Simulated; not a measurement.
**ZnCdS2 under changes of volume**

One of the cells (23.093 Å³/atom); the others are scaled copies at fixed shape and fractional positions:

```
CELL_PARAMETERS angstrom
4.01080 0.00000 0.00000
-2.00540 3.47346 0.00000
0.00000 0.00000 6.63060
ATOMIC_POSITIONS crystal
Cd 0.33333 0.66667 0.50562
Zn 0.00000 0.00000 0.99976
S 0.00000 0.00000 0.35460
S 0.33333 0.66667 0.89201
```

The cell comes from a database or a generator and needn't be the stable form of this composition.

| Property | Result |
| --- | --- |
| Program | unnamed code |
| Functional | PBE |
| Potentials or basis | built-in PAW |
| Cutoff | 420 eV (not typed: the program's choice for these potentials) |
| k mesh | 8 × 8 × 4 |
| Occupations | fermi-dirac, width 0.05 eV |
| Spin | no spin polarisation |

```tsv
volume (Å³/atom)	energy over the lowest point (meV/atom)	pressure (GPa)	gap on the mesh (eV)	largest force (eV/Å)
21.708	15.48	4.0	1.50	0.118
22.170	6.19	2.5	1.44	0.077
22.631	1.18	1.0	1.37	0.039
23.093	0.00	-0.2	1.31	0.033
23.555	2.25	-1.3	1.25	0.044
24.017	?	?	?	?
24.479	15.64	-3.2	1.13	0.084
```

Q: What does the run at 24.017 Å³/atom give?

A: Energy over the lowest point 7.57 meV/atom; pressure -2.3 GPa; gap on the mesh 1.19 eV; largest force 0.057 eV/Å.

Worked out: A Birch-Murnaghan fit of order 3 (a polynomial in V^(-2/3)) to the other rows has its minimum at 23.01 Å³/atom with B0 = V·E''(V) = 60 GPa and B' = 4.5 at fixed shape and positions, which overstates the stiffness. It gives 7.57 meV/atom at 24.017 Å³/atom, against the run's 7.57, and -dE/dV = -2.3 GPa, against -2.3. A straight line through the other rows of the gap, of slope -3.09 eV per unit of ln V (its deformation potential), gives 1.19 eV, against the run's 1.19.

Energies are extrapolated to zero smearing.

Spin-orbit coupling on Cd is left out.

Timing: 7 timed runs behind this (PBE single point; inputs of 4 atoms) needed 2.8 to 4 s of wall time each (median 2.9 s), on 2 threads of AMD EPYC 7B13 (Zen 3). Launch command: `dft run input.yaml --threads 2 --pin off --max-ram 5120MiB --backend cpu --events-out ev --progress --plain --runs-dir out`. The hosts were shared, so the times are rough. The program was a development build.
